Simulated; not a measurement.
# Sr: how the settings move a single-point run

Question: which choices in the input matter for Sr?

Method: reference: DFT, r2SCAN, all-electron LAPW, scalar-relativistic.

## Step 1: The system as given

The structure is cubic, space group Im-3m (No. 229). Conventional cell: a = 4.764 Å, b = 4.764 Å, c = 4.764 Å, α = 90.00°, β = 90.00°, γ = 90.00°. Sr (site symmetry m-3m) has 8 Sr at 4.13 Å as nearest neighbours.

Coordinates:

```cif
data_structure
_symmetry_space_group_name_H-M 'Im-3m'
_symmetry_Int_Tables_number 229
_cell_length_a 4.7641
_cell_length_b 4.7641
_cell_length_c 4.7641
_cell_angle_alpha 90.000
_cell_angle_beta 90.000
_cell_angle_gamma 90.000
_cell_volume 108.13
loop_
_atom_site_label
_atom_site_type_symbol
_atom_site_symmetry_multiplicity
_atom_site_Wyckoff_symbol
_atom_site_fract_x
_atom_site_fract_y
_atom_site_fract_z
_atom_site_occupancy
Sr1 Sr 2 a 0.00000 0.00000 0.00000 1
```

## Step 2: Reference

Input file input.yaml:

```yaml
crystal:
  lattice:
    - [-2.3820260652, 2.3820260652, 2.3820260652]
    - [2.3820260652, -2.3820260652, 2.3820260652]
    - [2.3820260652, 2.3820260652, -2.3820260652]
  atoms:
    - { symbol: Sr, position: [0.0, 0.0, 0.0] }
kpoints:
  mp_grid: { grid: [10, 10, 10] }
scf:
  occupations: { method: fermi_dirac, width: 0.05 }
hamiltonian:
  xc: r2scan
  pseudopotentials: { kind: all_electron, lapw: { basis_error: 0.0005 } }
output:
  forces: true
  stress: true
  eigenvalues: true
```

On the command line:

```sh
dft run input.yaml --threads 1 --pin off --max-ram 2048MiB --backend cpu --events-out ev --progress --plain --runs-dir out
```

From the output:

```text
[...]
Basis set: ecut = 85.22442556435121 eV, 87 PW (Γ), exchange–correlation at level 3
[...]
k-points: 47 of 1000
[...]
SCF iter   1: F=—  HF=-86533.407517 eV  |F-HF|=—  |Δ(HF+E_count)|=         —  Δρ=3.63e-3  dr2=1.19e-2  dr2_τ=2.83e-3  ethr=5.91e-5  ⟨swp⟩=3.6  Hψ=4385  notcnv=0
preconditioner: auto → Kerker (q_TF=auto, 2.312 Å⁻¹)  [metal: Δε(μ)=0.044 eV  Ē_g=3.920 eV  σ=0.050 eV  W_gap=0.22  n_scr=12 (ndim 8)  ℏωp=7.1 eV  f_vac=0.000  D(μ)=1.17/eV (n_scr^D=12)]
SCF iter   2: F=—  HF=-86533.457215 eV  |F-HF|=—  |Δ(HF+E_count)|=   4.97e-2  Δρ=2.99e-3  dr2=8.63e-3  dr2_τ=3.67e-4  ethr=5.91e-5  ⟨swp⟩=2.0  Hψ=2079  notcnv=0
[...]
SCF iter   7: F=—  HF=-86533.480075 eV  |F-HF|=—  |Δ(HF+E_count)|=   2.22e-6  Δρ=1.22e-5  dr2=1.17e-7  dr2_τ=4.32e-8  ethr=5.85e-10  ⟨swp⟩=2.0  Hψ=3412  notcnv=0
SCF iter   8: F=-86533.480075 eV  HF=-86533.480075 eV  |F-HF|=3.26e-8  |Δ(HF+E_count)|=   2.39e-7  Δρ=4.44e-6  dr2=1.02e-8  dr2_τ=1.43e-11  ethr=5.85e-10  ⟨swp⟩=3.0  Hψ=2105  notcnv=0
[...]
SCF converged after 8 iterations
Free energy (F): -86533.480075 eV
[...]
E sigma→0 (E₀):  -86533.474797 eV
[...]
Fermi energy:    6.141881 eV
[...]
  P = ⅓ Tr σ = 0.3446 GPa (3.446 kbar)
[...]
```

It took 4.1 s on 1 thread of Arm Neoverse V1, shared host; peak memory 0.25 GiB.

## Step 3: Changing settings: mp_grid.shift [0.5, 0.5, 0.5]

input.yaml: that of step 2 with these lines changed.

```diff
@@ -8,3 +8,3 @@
 kpoints:
-  mp_grid: { grid: [10, 10, 10] }
+  mp_grid: { grid: [10, 10, 10], shift: [0.5, 0.5, 0.5] }
 scf:
```

On the command line:

```sh
dft run input.yaml --threads 1 --pin off --max-ram 2048MiB --backend cpu --events-out ev --progress --plain --runs-dir out
```

Standard output, shortened:

```text
LAPW: plane waves up to 4.730 Å⁻¹, error target 5.0e-4 eV per atom; small_component_spin mean_spin; Sr in spheres of 2.063 Å, 20 of its electrons in bands, Dirac shells []
[...]
Pseudopotentials: kind: all_electron
Pseudopotential: Sr, LAPW, valence charge 20, Koelling and Harmon's equation, gaussian nucleus
Functional definition: r2SCAN
[...]
Crystal: 1 atoms, lattice volume = 54.063 Å³
Basis set: ecut = 85.22442556435121 eV, 87 PW (Γ), exchange–correlation at level 3
Bands: 14, of which v1, the nominal top of the filled ones, is band 10 counted from 1 (9 counted from 0)
Symmetry: 48 space group operations
Space group: Im-3m (ITA 229), of the structure as read, at distance tolerance 3.8e-5 Å
k-points: 44 of 1000
[...]
SCF iter   1: F=—  HF=-86533.404878 eV  |F-HF|=—  |Δ(HF+E_count)|=         —  Δρ=3.56e-3  dr2=1.14e-2  dr2_τ=2.85e-3  ethr=5.66e-5  ⟨swp⟩=3.6  Hψ=4103  notcnv=0
[...]
the basis was enlarged: its passes take 1.5 MiB over the memory plan, 1 of 1 planned eigensolver slots
[...]
SCF iter   8: F=-86533.476964 eV  HF=-86533.476964 eV  |F-HF|=3.22e-8  |Δ(HF+E_count)|=   2.25e-7  Δρ=4.50e-6  dr2=1.06e-8  dr2_τ=8.81e-12  ethr=5.74e-10  ⟨swp⟩=3.0  Hψ=1971  notcnv=0
[...]
SCF converged after 8 iterations
Free energy (F): -86533.476964 eV
[...]
E sigma→0 (E₀):  -86533.470954 eV
Entropy (-TS):   -0.012018 eV (-12.018 meV/atom)
Fermi energy:    6.130392 eV
[...]
--- Forces (eV/Å), atoms counted from 1 ---
  atom   1  Sr     0.00000000    -0.00000000     0.00000000
[...]
--- Stress (GPa, compression-positive) ---
        0.362954       0.000000       0.000000
        0.000000       0.362954       0.000000
        0.000000       0.000000       0.362954
  P = ⅓ Tr σ = 0.3630 GPa (3.630 kbar)
--- Band table (eV; the first three rows and the last of 44) ---
  k-point 0: bands = ["-119.4544", "-119.4544", "-119.4544", "-119.4538", "-119.4538", "-31.7771", "-13.0699", "-13.0390", "-13.0390", "2.5314", "8.6466", "8.6466", "9.2093", "10.1455"]
[...]
```

Wall time 3.8 s (1 thread of Arm Neoverse V1, shared host); peak memory 0.26 GiB.

Changing the k-point mesh moves the energy by +3.1 meV/atom. Sampling errors of the energy have no fixed sign.

## Step 4: Comparison

```
                             run     ending  energy change  pressure (GPa)  gap (eV)  force (eV/Å)  cycles   time
                       reference  converged              0             0.3      0.00          0.00       8  4.1 s
1: mp_grid.shift [0.5, 0.5, 0.5]  converged  +3.1 meV/atom             0.4      0.00          0.00       8  3.8 s
```

Residual by cycle in the longest SCF loop of each run; runs are numbered as in the table. The quantity is the density residual dr2, in eV.

```
cycle  reference    run 1
    1     0.0119   0.0114
    2    0.00863  0.00832
    3    0.00136  0.00134
    4     2.8e-4   2.8e-4
    5     3.5e-5   3.4e-5
    6     4.9e-6   4.6e-6
    7     1.2e-7   1.1e-7
    8     1.0e-8   1.1e-8
```

Changing the k-point mesh moves the energy by +3.1 meV/atom. Sampling errors of the energy have no fixed sign.
